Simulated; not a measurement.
Equation of state of TiOs under PBEsol

Symmetry: Pm-3m, No. 221, cubic system. The conventional cell has a = 3.080 Å, b = 3.080 Å, c = 3.080 Å, α = 90.00°, β = 90.00°, γ = 90.00°. Os (site symmetry m-3m) is surrounded by 8 Ti at 2.67 Å. Ti (site symmetry m-3m) is surrounded by 8 Os at 2.67 Å.

The cell was scaled at fixed shape and fractions and run with an electronic-structure code, all-electron LAPW, scalar-relativistic; PBEsol, k mesh 9 × 9 × 9 on the cell of 2 atoms, fermi-dirac occupations of 0.05 eV, no spin polarisation, no spin-orbit coupling. Energies are those that the program minimises, any entropy of the smearing included. For a metal such a mesh isn't converged to the digits shown.

```csv
V (Å³/atom),energy over the lowest row (meV/atom)
13.7325,23.98
14.0247,6.43
14.3169,0.00
14.6091,3.50
14.9012,15.93
15.1934,?
15.4856,64.03
```

Question: Fit the third-order Birch-Murnaghan form, give V0, B0 and B′, and predict the energy left open.

Answer: With y = (V0/V)^(2/3), E = E0 + (9 V0 B0/16) [(y - 1)³ B′ + (y - 1)² (6 - 4y)]. Least squares through the rows shown give V0 = 14.3550 Å³/atom, E0 = -0.09 meV, B0 = 264.0 GPa (1 eV/Å³ = 160.218 GPa) and B′ = 4.33, with a largest miss of 0.01 meV. At V = 15.1934 the form with these constants gives 36.38 meV; the run gave 36.37 meV an atom.

The PBEsol equation of state behind this (2 atoms in its input) took 93 s on one thread of AMD EPYC 7R13 (Zen 3). The host was shared with other jobs. The program was a development build.
